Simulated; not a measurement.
**CaC2: a single-point run**

Aim: a sound single-point run of CaC2. The structure is shown as the input types it.

Method: density functional or hybrid calculation with the settings of its input, plane waves (as first typed).

1 further run of the same task is left out (it didn't finish).

### 1 The starting structure

The structure is trigonal, space group R-3m (No. 166). Conventional cell: a = 3.862 Å, b = 3.862 Å, c = 11.783 Å, α = 90.00°, β = 90.00°, γ = 120.00°. Around Ca (site symmetry -3m) lie 6 C at 2.60 Å. C (site symmetry 3m) is surrounded by 1 C at 1.25 Å.

Structure file:

```
CELL_PARAMETERS angstrom
1.93100 1.11486 3.92775
-1.93100 1.11486 3.92775
0.00000 -2.22973 3.92775
ATOMIC_POSITIONS crystal
Ca 0.00000 0.00000 0.00000
C 0.55285 0.55285 0.55285
C 0.44715 0.44715 0.44715
```

### 2 The calculation

The input, input.yaml:

```yaml
crystal:
  lattice:
    - [1.9310019976, 1.1148645231, 3.9277537394]
    - [-1.9310019976, 1.1148645231, 3.9277537394]
    - [0.0, -2.2297290463, 3.9277537394]
  atoms:
    - { symbol: Ca, position: [0.0, 0.0, 0.0] }
    - { symbol: C, position: [0.5528535859, 0.5528535859, 0.5528535859] }
    - { symbol: C, position: [0.4471464141, 0.4471464141, 0.4471464141] }
kpoints:
  mp_grid: { grid: [6, 6, 6] }
hamiltonian:
  xc: pbesol
scf:
  occupations: { method: fixed }
  n_extra_bands: 4
  max_iter: 59
output:
  forces: true
  stress: true
  eigenvalues: true
basis:
  ecutwfc: 80
```

On the command line:

```sh
$ dft run input.yaml --threads 4 --pin off --max-ram 4608MiB --backend cpu --events-out ev --progress --plain --runs-dir out
```

Q: Will this input give a usable result? If not, why, and what should change?

This run ends as converged, with warnings (cutoff below recommended). It gives a pressure of 42 GPa and a largest force of 22.7 eV/Å, which is large; a structure far from rest gives such values too, whatever the setting.

The suspect setting: basis.ecutwfc is 80. With so few plane waves the basis is incomplete by a wide margin. The potentials' recommended cutoff is 420 eV.

To check: delete basis.ecutwfc (the default then holds).

Of two timed runs behind this (inputs of 3 atoms), the shorter took 0.47 s of wall time and the longer 0.91 s, on 4 threads of Arm Neoverse N1. Among them: PBEsol single point, 0.91 s. The hosts were shared with other jobs. The program was a development build.
